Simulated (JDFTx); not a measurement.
The system is CrBr2.

```
Br Cr
1.0
     3.74467   -1.83106    0.00000
     3.74467    1.83106    0.00000
    -0.72685    0.00000    6.46595
Br Cr
2 1
Direct
  0.35423 0.35423 0.76677
  0.64577 0.64577 0.23323
  0.00000 0.00000 0.00000
```

The cell is a database's computed one.

```yaml
Program: JDFTx 1.7.0 (patched build)
Task: relaxation of cell and atoms
Functional: PBEsol
Potentials_or_basis: PseudoDojo-SR-PBEsol-0.4.1-standard with smoothed tails
Cutoff: 1279 eV
Density_cutoff: 10231 eV
k_mesh: 3 × 3 × 2
Occupations: fermi-dirac, width 0.05 eV
Spin: collinear spin, ferromagnetic start
Starting_moments: "[0.0, 0.0, 3.0] μB"
```

At the start: pressure -2.1 GPa; volume 29.56 Å³/atom.

How do energy, volume and symmetry change on relaxing?

Over 15 steps the energy falls by 12.9 meV/atom and the volume is 28.00 Å³/atom (-5.3 %); space group C2/m (No. 12, to 0.05 Å); moment 4.00 μB per cell.

The path:
```tsv
step	energy change (eV)	largest force (eV/Å)	pressure (GPa)	volume (Å³)
1	0.0000	0.4053	-2.15	88.67
2	-0.0150	0.2798	-1.63	88.18
3	-0.0304	0.0559	-0.57	87.08
4	-0.0324	0.0470	-0.32	86.65
5	-0.0343	0.0521	-0.14	86.15
6	-0.0366	0.0510	0.06	85.34
7	-0.0380	0.0324	0.08	84.71
8	-0.0384	0.0335	0.13	84.27
9	-0.0385	0.0375	0.18	84.02
10	-0.0386	0.0248	0.16	83.72
11	-0.0386	0.0050	0.05	83.57
12	-0.0387	0.0060	0.01	83.70
13	-0.0388	0.0073	-0.02	83.90
14	-0.0388	0.0020	-0.01	84.03
15	-0.0388	0.0021	0.00	83.99
```

Final structure:
```yaml
crystal:
  lattice:
    - [3.62807, -1.80651, 0.01184]
    - [3.62807, 1.80651, 0.01184]
    - [-0.68420, 0.00000, 6.40532]
  atoms:
    - { symbol: Br, position: [0.34962, 0.34962, 0.77224] }
    - { symbol: Br, position: [0.65038, 0.65038, 0.22776] }
    - { symbol: Cr, position: [0.00000, 0.00000, 0.00000] }
```

Caveat: the k mesh is coarse (spacing up to 0.64 Å⁻¹), so the values aren't converged; this functional lacks dispersion, which binds the layers, so the pressure and a relaxed spacing across them are unreliable.

Time and hardware: a run of the PBEsol cell relaxation behind this (3 atoms in its input) took 20 min (wall time) on 2 threads of Arm Neoverse V1. The command was `jdftx -c 2 -i CrBr2.in -o CrBr2.out`. The host was shared, so the time is rough.
